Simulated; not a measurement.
**BiBr3 with Pb replacing Bi — gradients around a point defect**

Defect: Pb replacing Bi, cell charge -1, 48 atoms; a supercell of BiBr3 (space group C2/m) built from a structure deposited in the COD, with the ions relaxed around the defect (PBE).

Space group C2 (No. 5); a = 21.7470, b = 12.5280, c = 13.6980 Å, β = 110.68°.

```csv
site,Wyckoff,site symmetry,x,y,z
Pb,2a,2,0.0000,0.8322,0.0000
Bi2,2b,2,0.0000,0.8336,0.5000
Bi3,4c,1,0.1675,0.3331,0.0033
Bi4,4c,1,0.1664,0.3332,0.4996
Bi7,2a,2,0.0000,0.5017,0.0000
Bi8,2b,2,0.0000,0.5000,0.5000
Bi9,4c,1,0.1659,0.9994,0.9997
Bi10,4c,1,0.1664,0.0002,0.4979
Br13,4c,1,0.9119,0.1669,0.1331
Br14,4c,1,0.9133,0.1670,0.6319
Br15,4c,1,0.0812,0.6549,0.1354
Br16,4c,1,0.0793,0.6666,0.6310
Br17,4c,1,0.2493,0.1708,0.1316
Br18,4c,1,0.2455,0.1662,0.6307
Br25,4c,1,0.0856,0.3311,0.1268
Br26,4c,1,0.0852,0.3378,0.6274
Br27,4c,1,0.2527,0.8392,0.1284
Br28,4c,1,0.2515,0.8377,0.6260
Br29,4c,1,0.9128,0.8412,0.1302
Br30,4c,1,0.9201,0.8389,0.6297
Br37,4c,1,0.9140,0.9959,0.3741
Br38,4c,1,0.9092,0.0029,0.8703
Br39,4c,1,0.0809,0.4949,0.3723
Br40,4c,1,0.0809,0.4945,0.8718
Br41,4c,1,0.2492,0.9956,0.3727
Br42,4c,1,0.2517,0.9983,0.8728
```

One atom of each set is listed; the run and its k-mesh use a cell of 48 atoms with edges of 12.55, 12.53, 13.70 Å.

The numbers come from a DFT calculation (PBE, plane waves and PAW, scalar-relativistic, 420 eV cutoff, Γ-centred 2×2×2 k-points, Fermi–Dirac smearing 0.01 eV, cell charge -1).

C_Q = eQV_zz/h, which is 24.18 MHz for Q = 1 b and V_zz = 10²¹ V/m²; η = (V_xx − V_yy)/V_zz.

Moments used: Q(79Br) = 308.7 mb; Q(209Bi) = -516.0 mb. A dash for C_Q marks nuclei without such a moment.

The last gradient column comes from a run on the pure host: its own cell of 8 atoms at the same lattice, PBE, 6×6×5 k-points, ions relaxed with PBE. Small differences can come from the two k-meshes.

Problem. List the sites by distance from the defect with their parameters.

Solution. The run is not spin-polarised.

```
site  atoms alike  distance (Å)  V_zz (10²¹ V/m²)     η  C_Q (MHz)  V_zz (η) in the pure host
  Pb            1          0.00              3.19  0.22          –             Bi 1.34 (0.41)
Br38            2          3.03              22.9  0.91        171               -25.6 (0.07)
Br29            2          3.03              23.1  0.91        172               -25.6 (0.07)
Br15            2          3.03              22.6  0.93        169               -25.4 (0.03)
 Bi7            1          4.14              4.92  0.16      -61.4                1.34 (0.41)
 Bi9            2          4.17              5.35  0.29      -66.7                1.34 (0.41)
Br30            2          4.75             -25.6  0.07       -191               -25.6 (0.07)
Br40            2          5.12             -24.5  0.07       -183               -25.6 (0.07)
Br27            2          5.15             -24.6  0.08       -183               -25.6 (0.07)
Br13            2          5.20             -24.3  0.07       -181               -25.4 (0.03)
Br16            2          6.24             -25.4  0.06       -190               -25.4 (0.03)
Br14            2          6.31             -25.6  0.04       -191               -25.4 (0.03)
 Bi4            2          8.03              1.80  0.34      -22.4                1.34 (0.41)
Br26            2          8.63             -25.6  0.06       -191               -25.6 (0.07)
```

The nearest sites are listed, then the nearest (where missing) and the farthest of each element: 14 of 26 sites, with |V_zz| up to 26.0 on the others.

Against the pure host, among the host's own atoms, the gradient tensor moves most on Br38 at 3.03 Å, by 14.05 along its most changed direction (V_zz from -25.6 to 22.9, now along another axis); on Br26, the farthest listed (8.63 Å), it moves by 0.26. On Br38, Br29, Br15, Bi7 and Bi9 the largest value lies along another axis than in the host, so the two V_zz can't be compared directly.

The impurity has 6 Br at 3.03 Å.

The defect repeats with the cell of 48 atoms, so it feels its images. Br26 lies about as near to a second image as to the first, so V_zz and η there (zeros too) aren't those beside a lone defect. The relaxation keeps the site symmetry 2 of the start, so the impurity can move only along its axis; a start off the site could end lower. A uniform background compensates the cell's charge. Spin–orbit coupling is left out, which by the program's warning shifts gradients at and beside heavy atoms such as Bi and Pb by some per cent, and by up to a factor of two. Where η is near 1 the sign of V_zz means little.

The relaxation (6 steps) took 7.2 min of wall time (28 min of CPU time) and 5.9 GiB at its peak, on 4 threads of Arm Neoverse V1 (aarch64; 8 cores open to the job, memory cap 8.0 GiB, no GPU), a shared host with a load of 0.6 a core.
